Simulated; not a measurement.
# From Ba2Hg to Ba2H

```
CELL_PARAMETERS angstrom
0.00000 4.19566 0.00000
4.19566 0.00000 0.00000
2.09783 2.09783 -7.58714
ATOMIC_POSITIONS crystal
Ba 0.37000 0.37000 0.26000
Ba 0.63000 0.63000 0.74000
Hg 0.00000 0.00000 0.00000
```

Computed with plane-wave PAW DFT: r2SCAN, 500 eV cutoff, 8×8×8 Γ-centred mesh, fermi-dirac occupations of width 0.113 eV. Spin: none. Single points at fixed atoms.

Now every Hg is replaced by H on the same fractional sites, and the cell goes from 44.52 to 36.58 Å³ an atom (a = 3.930 Å, b = 3.930 Å, c = 7.630 Å, α = 75.08°, β = 75.08°, γ = 90.00°; 7×7×7 Γ-centred mesh, methfessel-paxton occupations of width 0.091 eV).

Problem. What changes?

Solution. The runs give:

```tsv
quantity	Ba2Hg	Ba2H
pressure (GPa)	0.3	-0.2
formation energy (eV/atom)	-0.435	0.041
```

Mean Bader charges in e: Hg -1.60 becomes H -0.86; Ba +0.80 → +0.43. H is more electronegative than Hg (Pauling 2.20 against 2.00); its site ends 0.75 e more positive, though valence and size count here beside electronegativity; the Ba atoms balance it. Neither shows a clear gap on its mesh. At these unrelaxed cells the formation energy of Ba2Hg is the lower, by 0.48 eV an atom.

Origins: Ba2Hg, a database entry at a slightly scaled volume; Ba2H, a known structure type with other elements put in, at an estimated volume. An invented cell need not be a known compound.

Caveats: atoms and cells are not relaxed; pressure is positive in compression; a dash marks a value that doesn't apply or isn't given.

Of two timed runs behind this (inputs of 3 atoms), the shorter took 22 s of wall time and the longer 54 s, on one thread (processor not recorded). The program was a development build.
